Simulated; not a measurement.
Sb:

```xyz
2
Lattice="3.3545 0.0000 0.0000 -1.6773 2.9051 0.0000 0.0000 0.0000 5.4702" Properties=species:S:1:pos:R:3 pbc="T T T"
Sb    1.6773    0.9684    4.1026
Sb    0.0000    1.9367    1.3675
```

This isn't the form of Sb at room conditions, which is rhombohedral.

- Program: an electronic-structure code
- Task: relaxation of cell and atoms
- Functional: RPBE
- Dispersion: D3(BJ)
- Potentials or basis: built-in PAW
- Cutoff: 420 eV (not typed: the program's choice for these potentials)
- k mesh: 9 × 9 × 5
- Occupations: fermi-dirac, width 0.05 eV
- Spin: no spin polarisation

At the start: volume 26.65 Å³/atom.

Task: How do energy, volume and symmetry change on relaxing?

Result: It ends after 7 steps and the volume is 19.89 Å³/atom (-25.4 %); space group P6_3/mmc (No. 194, to 0.05 Å).

The path:
```tsv
step	energy change (eV)	largest force (eV/Å)	volume (Å³)
1	0.0000	0.0000	53.31
2	-0.9088	0.0000	45.94
3	-1.2573	0.0000	39.39
4	-1.2590	0.0000	39.88
5	-1.2605	0.0000	39.84
6	-1.2606	0.0000	39.77
7	-1.2571	0.0000	39.77
```

Final structure:
```
CELL_PARAMETERS angstrom
3.05257 0.00000 0.00000
-1.52629 2.64361 0.00000
0.00000 0.00000 4.92862
ATOMIC_POSITIONS crystal
Sb 0.66667 0.33333 0.75000
Sb 0.33333 0.66667 0.25000
```

Caveat: the volume moved by over 15 %; the plane-wave basis is chosen anew once the cell has moved, so the energies of steps on either side of that aren't comparable; pairwise dispersion overbinds metals, which lowers pressure and volume; the PAW data sets come from PBE, with cores solved anew for the run's functional, which leaves a small shift of forces and pressure.

The RPBE+D3(BJ) cell relaxation behind this (2 atoms in its input) took 7.2 s on 2 threads of Arm Neoverse V2, with a peak memory of 0.34 GiB. Command: `dft run input.yaml --threads 2 --pin off --max-ram 5632MiB --backend cpu --events-out ev --progress --plain --runs-dir out`. The host was shared with other jobs. The program was a development build.
